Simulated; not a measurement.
# LuWClO₄: do the settings matter for the field gradients?

Cell: a Materials Project structure (computed, not necessarily an observed phase).

Space group P-1 (No. 2); a = 5.9863, b = 6.5353, c = 6.9597 Å, α = 73.44°, β = 77.17°, γ = 70.71°.

| site | Wyckoff | site symmetry | x | y | z |
| --- | --- | --- | --- | --- | --- |
| Lu | 2i | 1 | 0.2414 | 0.2020 | 0.8675 |
| W | 2i | 1 | 0.3781 | 0.3562 | 0.2652 |
| Cl | 2i | 1 | 0.0041 | 0.0272 | 0.2242 |
| O7 | 2i | 1 | 0.3478 | 0.2556 | 0.5350 |
| O9 | 2i | 1 | 0.4233 | 0.4694 | 0.8087 |
| O11 | 2i | 1 | 0.9114 | 0.4798 | 0.8073 |
| O13 | 2i | 1 | 0.4774 | 0.1244 | 0.1323 |

One atom of each set is listed.

Reference run. Method: Kohn–Sham DFT, PBE, plane waves and PAW, scalar-relativistic, 420 eV cutoff, Γ-centred 4×4×3 k-points, Fermi–Dirac smearing 0.02 eV.

Question: The input is changed as follows: `hamiltonian.hubbard`: not typed → {sites: [{species: W, l: d, u_eff: 6.0}], double_counting: amf}; `hamiltonian.xc`: pbe → pbesol. What happens to V_zz (10²¹ V/m²) and η?

Answer: 

```csv
site,V_zz reference,η reference,V_zz changed,η changed
Lu,-10.07,0.69,-9.74,0.69
W,9.94,0.39,10.43,0.29
Cl,5.27,0.67,5.35,0.65
O7,2.80,0.45,2.61,0.45
O9,3.02,0.47,2.80,0.47
O11,3.05,0.83,2.80,0.85
O13,3.81,0.87,3.56,0.89
```

The largest change of V_zz is on W, from 9.94 to 10.43. In per cent, |V_zz| changes by -3 on Lu, +5 on W, +2 on Cl, -8 to -6 on O (all sites that start above 0.5). Its pressure is -6 GPa, against -2 GPa in the reference run. SCF iterations: 10 and 15.

On the reference run: The largest force is 1.3 eV/Å, so the atoms aren't at the calculated equilibrium and relaxing them would move these values. Without spin–orbit coupling the gradients at and beside Lu and W can be off by some per cent, at some sites by more.

Timing: of two timed runs behind this (inputs of 14 atoms), the shorter needed 53 s of wall time and the longer 75 s, on one thread of Arm Neoverse V2. Launch command: `dft run input.yaml --threads 1 --pin off --max-ram 2560MiB --backend cpu --events-out ev --progress --plain --runs-dir out`. The hosts were shared, so the times are rough. The program was a development build.
